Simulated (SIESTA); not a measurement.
CuO: equation of state with LDA

CuO:

```
Cu O
1.0
     1.99097   -2.15355    0.00000
     1.99097    2.15355    0.00000
     0.00000    0.00000    5.15593
Cu O
2 2
Direct
  0.50000 0.00000 0.00000
  0.00000 0.50000 0.50000
  0.50000 0.50000 0.25000
  0.50000 0.50000 0.75000
```

Measurements of this composition are mostly on another form, of space group No. 15.

- Program: SIESTA 5.4.2
- Task: equation of state
- Functional: LDA
- Potentials or basis: PseudoDojo 0.4 standard (LDA files)
- Basis: DZP (energy shift 0.003 Ry; two zetas on semicore shells)
- Grid cutoff: 800 Ry
- Energy shift: 0.003 Ry
- k mesh: 9 × 9 × 5
- Occupations: fermi-dirac, width 0.05 eV
- Spin: no spin polarisation

```yaml
Equilibrium_volume: "10.37 Å³/atom (rough: see the caveat)"
Bulk_modulus_at_fixed_shape_and_positions: 191 GPa (rough)
```

Energy against volume, from the lowest point:
```csv
volume (Å³/atom),energy (meV/atom)
10.390,0.00
10.611,3.26
10.832,11.50
11.053,24.06
11.274,40.45
11.496,60.20
11.717,83.02
```

All runs of the series together: 5 min on 1 thread of Arm Neoverse V2, on a shared host.

Caveat: the minimum lies near or beyond the end of the volumes run; short orbitals over semicore shells can move pressures by several GPa; the cell was scaled at fixed shape and fractional positions, which overstates the stiffness of a crystal with free parameters, most of all of layers and chains; the basis of atomic orbitals isn't converged, which shifts pressures, moduli and gaps; the run has no spin polarisation.
